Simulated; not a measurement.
Cr3GaN:

```
Ga Cr N
1.0
     3.82920    0.00000    0.00000
     0.00000    3.82920    0.00000
     0.00000    0.00000    3.82920
Ga Cr N
1 3 1
Direct
  0.00000 0.00000 0.00000
  0.50000 0.50000 0.00000
  0.00000 0.50000 0.50000
  0.50000 0.00000 0.50000
  0.50000 0.50000 0.50000
```

The cell comes from a database or a generator and needn't be the stable form of this composition.

Base run:

- Program: an electronic-structure code
- Functional: PBEsol
- Potentials or basis: built-in PAW
- Cutoff: 420 eV (not typed: the program's choice for these potentials)
- k mesh: 6 × 6 × 6
- Occupations: fermi-dirac, width 0.05 eV
- Spin: collinear spin, ferromagnetic start
- Starting moments: [0.0, 0.7333333333, 0.7333333333, 0.7333333333, 0.0] μB
- Fixed moment: 2.2 μB

Its results: pressure -7.8 GPa; site moments Ga -0.02; Cr +0.59; N -0.04 μB.

**Question.** After a change of settings the same cell gave: pressure -1.8 GPa; site moments Ga -0.03; Cr +1.19; N -0.06 μB. Which change was it?
A. fixed moment from 2.2 μB to 9 μB; moments at the start from [0.0, 0.73, 0.73, 0.73, 0.0] to [0.0, 3.0, 3.0, 3.0, 0.0]
B. fixed moment from 2.2 μB to 6.8 μB; moments at the start from [0.0, 0.73, 0.73, 0.73, 0.0] to [0.0, 2.27, 2.27, 2.27, 0.0]
C. fixed moment from 2.2 μB to 4.5 μB; moments at the start from [0.0, 0.73, 0.73, 0.73, 0.0] to [0.0, 1.5, 1.5, 1.5, 0.0]
D. fixed moment from 2.2 μB to 11.2 μB; moments at the start from [0.0, 0.73, 0.73, 0.73, 0.0] to [0.0, 3.73, 3.73, 3.73, 0.0]

**Answer.** C.

Caveats: the total moment is fixed, so each spin has its own Fermi level; only a ferromagnetic start was run, and an antiferromagnetic order may lie lower in energy; the PAW data sets come from PBE, with cores solved anew for the run's functional, which leaves a small shift of forces and pressure; the thresholds are loose for stress.

Cost: 7 timed runs behind this (PBEsol single point; inputs of 5 atoms) took 3.2 to 4.3 s of wall time each (median 3.4 s), on 2 threads of Arm Neoverse V2. Launch command: `dft run input.yaml --threads 2 --pin off --max-ram 5632MiB --backend cpu --events-out ev --progress --plain --runs-dir out`. The hosts were shared with other jobs. The program was a development build.
